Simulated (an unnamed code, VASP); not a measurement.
Given: the input of a run of the unnamed code on CdS.

Contents of input.yaml:

```yaml
crystal:
  lattice:
    - [0.0, 2.753244, 2.753244]
    - [2.753244, 0.0, 2.753244]
    - [2.753244, 2.753244, 0.0]
  atoms:
    - { symbol: Cd, position: [0.0, 0.0, 0.0] }
    - { symbol: S, position: [0.5, 0.5, 0.5] }
hamiltonian:
  xc: pbesol
  pseudopotentials: { kind: paw }
kpoints:
  mp_grid: { grid: [8, 8, 8] }
scf:
  occupations: { method: fermi_dirac, width: 0.05 }
output:
  forces: true
  stress: true
  eigenvalues: true
relax:
  f_tol: 0.01
  max_steps: 40
  cell: { stress_tol: 0.05 }
```

Potentials or basis: unnamed-code PAW.

Launch:

```console
$ dft run input.yaml --threads 2 --pin off --max-ram 5632MiB --backend cpu --events-out ev --progress --plain --runs-dir out
```

Q: Translate it to VASP 6.6.1. Potentials there: VASP PAW PBE potentials, release 64 (Cd, S).

A: As run (the cutoff follows the program's own potentials):

The input INCAR:

```
PREC = Accurate
ENCUT = 600
EDIFF = 1E-7
ISMEAR = -1
SIGMA = 0.05
LREAL = False
LASPH = True
NELM = 60
ALGO = Normal
ISIF = 3
LWAVE = False
LCHARG = False
GGA = PS
IBRION = 2
NSW = 60
EDIFFG = -0.01
```

File KPOINTS:

```
Automatic mesh
0
Gamma
  8 8 8
```

File POSCAR:

```
CdS
1.0
    0.0000000000      2.7532440000      2.7532440000
    2.7532440000      0.0000000000      2.7532440000
    2.7532440000      2.7532440000      0.0000000000
Cd S
1 1
Direct
    0.0000000000      0.0000000000      0.0000000000
    0.5000000000      0.5000000000      0.5000000000
```

Potentials or basis: VASP PAW PBE potentials, release 64 (Cd, S).

Command:

```sh
$ cat potpaw_PBE.64/Cd/POTCAR potpaw_PBE.64/S/POTCAR > POTCAR
$ mpirun -np 1 vasp_std > vasp.out
```

Both were run:

|  | VASP | unnamed code | unnamed code less VASP |
| --- | --- | --- | --- |
| gap on the k mesh at the Fermi level, each at its own relaxed structure (eV) | none | none | - |
| relaxed volume (Å³/atom) | 19.77 | 19.66 | -0.115 |
| relaxed cell length with the largest relative difference (Å) | 3.824 | 3.817 | -0.0074 |
| energy change over the relaxation (meV/atom) | -14 | -18 | -3.2 |

A gap of «none» marks a metal or a gap that the smearing closes. The two sets of potentials don't hold the same shells in valence.

Caveats: the PAW data sets were made with another functional, which shifts forces and pressure a little (VASP); the plane-wave basis is chosen anew once the cell has moved, so the energies of steps on either side of that aren't comparable (unnamed code); the PAW data sets come from PBE, with cores solved anew for the run's functional, which leaves a small shift of forces and pressure (unnamed code).

Run times:

|  | unnamed code | VASP |
| --- | --- | --- |
| wall time | 2.6 s | not given |
| run on | 2 threads | 1 core |
| processor | Intel Xeon Platinum 8488C (Sapphire Rapids) | Intel Xeon Platinum 8375C (Ice Lake) |
| launch command | `dft run input.yaml --threads 2 --pin off --max-ram 5632MiB --backend cpu --events-out ev --progress --plain --runs-dir out` | `mpirun -np 1 vasp_std > vasp.out` |

Each time is that of a single run on a shared host, so it is rough. The unnamed code's time covers its whole relaxation, of 5 steps. The unnamed code was a development build. These times show the scale of the cost.
